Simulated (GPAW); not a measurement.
Crystal: ZrS.

```
CELL_PARAMETERS angstrom
0.00000 2.62500 2.62500
2.62500 0.00000 2.62500
2.62500 2.62500 0.00000
ATOMIC_POSITIONS crystal
Zr 0.00000 0.00000 0.00000
S 0.50000 0.50000 0.50000
```

Program: GPAW 26.7.0. Alike in all runs: no spin polarisation; cell as given; k mesh 9 × 9 × 9; cutoff (eV) 600.

Question: Order these runs on this cell by their pressure, lowest first.
A. level revPBE; potentials or basis the program's PAW data sets (release 1.2.1) made for this functional, pw; smearing fermi-dirac 0.05 eV; band path GXWKGLUWLK,UX; band points 60
B. level PBEsol; potentials or basis PAW data sets generated in the run's folder for this functional, pw; smearing fermi-dirac 0.05 eV; band path GXWKGLUWLK,UX; band points 80
C. level PBE; potentials or basis GPAW PAW data sets (gpaw-data 1.2.1), pw; smearing gaussian 0.021 eV

Answer: B (-7.0 GPa), C (-2.3 GPa), A (-0.4 GPa).

Wall-clock times with 2 atoms in the input: PBE single point, 14 s; revPBE band structure, 32 s; PBEsol band structure, 41 s. They ran on one thread of Arm Neoverse V2. The times give a sense of scale, and aren't a controlled comparison. The hosts were shared with other jobs.
